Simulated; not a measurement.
## TaW under changes of volume

One of the cells (16.837 Å³/atom); the others are scaled copies at fixed shape and fractional positions:

```
CELL_PARAMETERS angstrom
1.61413 -2.30703 0.00000
1.61413 2.30703 0.00000
0.00000 0.00000 4.52140
ATOMIC_POSITIONS crystal
W 0.50000 0.50000 0.50000
Ta 0.00000 0.00000 0.00000
```

The cell comes from a database or a generator and needn't be the stable form of this composition.

| Quantity | Value |
| --- | --- |
| Program | unnamed code |
| Functional | r2SCAN |
| Potentials or basis | built-in PAW |
| Cutoff | 500 eV (not typed: the program's choice for these potentials) |
| k mesh | 10 × 10 × 6 |
| Occupations | fermi-dirac, width 0.05 eV |
| Spin | no spin polarisation |

| volume (Å³/atom) | energy over the lowest point (meV/atom) | pressure (GPa) |
| --- | --- | --- |
| 15.827 | 48.01 | 17.0 |
| 16.163 | 19.33 | 10.5 |
| 16.500 | 3.78 | 4.5 |
| 16.837 | 0.00 | -0.8 |
| 17.174 | 6.91 | -5.7 |
| 17.510 | ? | ? |
| 17.847 | 49.11 | -14.1 |

Problem. What does the run at 17.510 Å³/atom give?

Solution. Energy over the lowest point 23.58 meV/atom; pressure -10.1 GPa.

Worked out: A Birch-Murnaghan fit of order 3 (a polynomial in V^(-2/3)) to the other rows has its minimum at 16.78 Å³/atom with B0 = V·E''(V) = 258 GPa and B' = 3.9 at fixed shape and positions, which overstates the stiffness. It gives 23.59 meV/atom at 17.510 Å³/atom, against the run's 23.58, and -dE/dV = -10.1 GPa, against -10.1.

Energies are extrapolated to zero smearing.

Caveats: the PAW data sets come from PBE, with cores solved anew for the run's functional, which leaves a small shift of forces and pressure.

Run times: 7 timed runs behind this (r2SCAN single point; inputs of 2 atoms) took 3.6 to 4.9 s of wall time each (median 3.7 s), on 2 threads of Intel Xeon Platinum 8375C (Ice Lake). Launch command: `dft run input.yaml --threads 2 --pin off --max-ram 5632MiB --backend cpu --events-out ev --progress --plain --runs-dir out`. The hosts were shared, and the program was a development build.
